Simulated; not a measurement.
# AlGaP2 (P-4m2), random displacements

These are results of an electronic-structure code, DFT PBE, scalar-relativistic, plane waves, PAW, not measurements. The runs took a 420 eV cutoff, a Γ-centred 8×8×6 mesh and Gaussian smearing (0.05 eV). No spin polarisation. Energies are free energies at this smearing, counted from the undisturbed cell; pressure is positive in compression.

The starting cell (relaxed at this level; it needn't be the usual structure):

```
CELL_PARAMETERS angstrom
3.89608 0.00000 0.00000
0.00000 3.89608 0.00000
0.00000 0.00000 5.50200
ATOMIC_POSITIONS crystal
Al 0.50000 0.50000 0.50000
Ga 0.00000 0.00000 0.00000
P 0.00000 0.50000 0.25116
P 0.50000 0.00000 0.74884
```

After a displacement of all atoms with no net shift and a strain of the cell, the run gives ΔE = 167.0 meV/atom; stress (xx, yy, zz, yz, xz, xy; compression positive) (4.11, 17.84, 6.70, -11.88, -4.21, 1.08) GPa; gap on the mesh 0.86 eV.

```csv
atom,Fx (eV/Å),Fy,Fz
Al1,-0.176,2.304,-1.909
Ga2,-0.653,1.120,-0.390
P3,0.066,-1.041,0.660
P4,0.764,-2.383,1.639
```

(1) Which displacements (Å, in the unstrained cell) and strain were applied?

Answers

(1)
```
atom ux uy uz
 Al1  -0.01  -0.01   0.05
 Ga2   0.01  -0.03  -0.01
  P3   0.02  -0.01   0.00
  P4  -0.03   0.05  -0.04
```
Strain (Voigt, engineering shear): (-0.0276, -0.0620, 0.0166, 0.0782, 0.0428, -0.0415).

Cost: 1 run of about 0.5 core-minutes, on Arm Neoverse V2 (shared hosts).